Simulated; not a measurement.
# InAs: from a guess to a relaxed structure

Aim: relax a trial structure of InAs and see where it ends.

Method: DFT PBE, scalar-relativistic, plane waves, PAW.

1 further run of the same task is left out (it didn't finish).

## 1. The structure to begin with

Symmetry: Fm-3m, No. 225, cubic system. The conventional cell has a = 5.755 Å, b = 5.755 Å, c = 5.755 Å, α = 90.00°, β = 90.00°, γ = 90.00°. In (site symmetry m-3m) has 6 As at 2.88 Å as nearest neighbours. As (site symmetry m-3m) has 6 In at 2.88 Å as nearest neighbours.

Coordinates:

```cif
data_structure
_symmetry_space_group_name_H-M 'P 1'
_symmetry_Int_Tables_number 1
_cell_length_a 4.0691
_cell_length_b 4.0691
_cell_length_c 4.0691
_cell_angle_alpha 60.000
_cell_angle_beta 60.000
_cell_angle_gamma 60.000
_cell_volume 47.64
loop_
_atom_site_label
_atom_site_type_symbol
_atom_site_fract_x
_atom_site_fract_y
_atom_site_fract_z
_atom_site_occupancy
In1 In 0.50000 0.50000 0.50000 1
As1 As 0.00000 0.00000 0.00000 1
```

The start is a polymorph listed in a database, not an invented cell.

## 2. The guess as it stands, on a coarse mesh

File input.yaml:

```yaml
crystal:
  lattice:
    - [0.0, 2.87730408, 2.87730408]
    - [2.87730408, 0.0, 2.87730408]
    - [2.87730408, 2.87730408, 0.0]
  atoms:
    - { symbol: In, position: [0.5, 0.5, 0.5] }
    - { symbol: As, position: [0.0, 0.0, 0.0] }
basis:
  ecutwfc: 420
kpoints:
  mp_grid: { grid: [6, 6, 6] }
hamiltonian:
  xc: pbe
scf:
  occupations: { method: gaussian, width: 0.1 }
  lower_state_search: "off"
output:
  forces: true
  stress: true
  eigenvalues: true
```

Run with:

```sh
$ dft run input.yaml --threads 1 --pin off --max-ram 2560MiB --backend cpu --events-out ev --progress --plain --runs-dir out
```

What it wrote, shortened:

```text
[...]
SCF converged after 7 iterations
Free energy (F): -10454.098153 eV
[...]
E sigma→0 (E₀):  -10454.093365 eV
Entropy (-TS):   -0.009575 eV (-4.788 meV/atom)
Fermi energy:    9.845728 eV
[...]
--- Forces (eV/Å), atoms counted from 1 ---
  atom   1  In     0.00000000    -0.00000000     0.00000000
  atom   2  As    -0.00000000     0.00000000     0.00000000
[...]
--- Stress (GPa, compression-positive) ---
       -0.058655      -0.000000       0.000000
        0.000000      -0.058655      -0.000000
        0.000000      -0.000000      -0.058655
  P = ⅓ Tr σ = -0.0587 GPa (-0.587 kbar)
--- Band table (eV; the first three rows and the last of 16) ---
  k-point 0: bands = ["-25.3111", "-25.3111", "-25.3053", "-25.3053", "-25.3053", "-4.4976", "-4.4976", "-4.4789", "-4.4789", "-4.4789", "-2.2825", "9.1516", "9.6169", "9.6169", "9.6169", "17.0110", "17.0110", "17.0110"]
[...]
```

It took 1.1 s on 1 thread of Arm Neoverse V2, shared host; peak memory 0.29 GiB.

From the probe: pressure -0.1 GPa, largest force 0.00 eV/Å, gap on this mesh none (metal). The relaxation goes to the converged mesh at once.

## 3. Relaxation on the finer mesh

Changes to input.yaml since step 2:

```diff
@@ -11,3 +11,3 @@
 kpoints:
-  mp_grid: { grid: [6, 6, 6] }
+  mp_grid: { grid: [16, 16, 16] }
 hamiltonian:
@@ -16,3 +16,2 @@
   occupations: { method: gaussian, width: 0.1 }
-  lower_state_search: "off"
 output:
@@ -21 +20,6 @@
   eigenvalues: true
+relax:
+  adjacent_minimum: "off"
+  f_tol: 0.01
+  max_steps: 80
+  cell: { stress_tol: 0.05 }
```

Run with:

```sh
$ dft run input.yaml --threads 1 --pin off --max-ram 2560MiB --backend cpu --events-out ev --progress --plain --runs-dir out
```

What it wrote, shortened:

```text
Warning: RAYON_NUM_THREADS=1 ignored (pool sized by the plan → 1); use --threads N
[...]
Pseudopotentials: kind: paw
Pseudopotential: In, paw, valence charge 13, recommended cutoff 420 eV (normal), In.paw
Pseudopotential: As, paw, valence charge 15, recommended cutoff 420 eV (normal), As.paw
Functional definition: PBE
[...]
Crystal: 2 atoms, lattice volume = 47.642 Å³
Basis set: ecut = 420 eV, 941 PW (Γ), exchange–correlation on 60×60×60 points (8 copies of the dense FFT grid, shifted against one another)
Bands: 18, of which v1, the nominal top of the filled ones, is band 14 counted from 1 (13 counted from 0)
Symmetry: 48 space group operations
Space group: Fm-3m (ITA 225), of the structure as read, at distance tolerance 3.6e-5 Å
k-points: 145 of 4096
[...]
SCF iter   1: F=—  HF=-10454.072885 eV  |F-HF|=—  |Δ(HF+E_count)|=         —  Δρ=2.55e-3  dr2=6.74e-3  ethr=1.77e-3  ⟨swp⟩=5.5  Hψ=12172  notcnv=0
[...]
       -0.000192      -0.000000      -0.000000
       -0.000000      -0.000192      -0.000000
       -0.000000      -0.000000      -0.000192
  P = ⅓ Tr σ = -0.0002 GPa (-0.002 kbar)
--- Band table (eV; the first three rows and the last of 145) ---
  k-point 0: bands = ["-25.2943", "-25.2943", "-25.2883", "-25.2883", "-25.2883", "-4.4784", "-4.4784", "-4.4594", "-4.4594", "-4.4594", "-2.2720", "9.1852", "9.6385", "9.6385", "9.6385", "17.0365", "17.0365", "17.0365"]
[...]
--- Relaxed structure (3 steps of the walk, 3 accepted, 1 SCFs on fresh bases) ---
  F+E_penalty+E_count = -10454.06986163 eV   max|allowed force component| = 2.334e-29 eV/Å   (the final SCF, on the basis selected at the relaxed cell)
  cell:  # Å, volume = 47.5582 Å³
    - [-2.2929174148030154e-34, 2.8756227841208095, 2.8756227841208095]
    - [2.8756227841208095, -1.9426105875414434e-34, 2.8756227841208095]
    - [2.8756227841208095, 2.8756227841208095, 9.553822561679226e-36]
  atoms:
    - { symbol: In, position: [0.5, 0.5, 0.5] }
    - { symbol: As, position: [4.575650110047006e-37, -2.832545306400757e-37, -1.3726950329361029e-36] }
```

Wall time 25 s (1 thread of Arm Neoverse V2, shared host); peak memory 0.41 GiB.

Step by step:

| step | E - E(step 1) (eV/cell) | largest force component (eV/Å) | pressure (GPa) | volume (Å³) |
| --- | --- | --- | --- | --- |
| 1 | 0.0000 | 0.0000 | -0.11 | 47.64 |
| 2 | 0.0000 | 0.0000 | 0.07 | 47.51 |
| 3 | 0.0000 | 0.0000 | 0.00 | 47.56 |
| 4 | 0.0000 | 0.0000 | 0.00 | 47.56 |

Step 1 is the start. Step 4 repeats the geometry before it on a plane-wave basis chosen anew for that cell, so its energy need not be comparable with the rows above.

Lengths and angles in the start's conventional setting:

|  | before | after | change |
| --- | --- | --- | --- |
| a (Å) | 5.755 | 5.751 | -0.1 % |
| b (Å) | 5.755 | 5.751 | -0.1 % |
| c (Å) | 5.755 | 5.751 | -0.1 % |
| volume (Å³/atom) | 23.82 | 23.78 | -0.2 % |
| shortest distance (Å) | 2.877 | 2.876 | -0.1 % |
| space group (0.01 Å) | Fm-3m | Fm-3m | same |

Forces and stress were held to the start's 48 operations: a distortion of lower symmetry was not tested.

## 4. Results

```
                              quantity                                                                      value
symmetry at the end (tolerance 0.05 Å)                                                space group Fm-3m (No. 225)
                     conventional cell  a = 5.751 Å, b = 5.751 Å, c = 5.751 Å, α = 90.00°, β = 90.00°, γ = 90.00°
                                volume                                                              23.78 Å³/atom
              energy over the elements                                                              -0.04 eV/atom
                       gap on the mesh                                                               none (metal)
```

In words: The space group Fm-3m (No. 225) is kept, at nearly the size of the first guess. The formation energy of this structure is too near zero to say whether it is bound against the elements. No finished test with a distortion of lower symmetry is shown, so the end may be a saddle point.
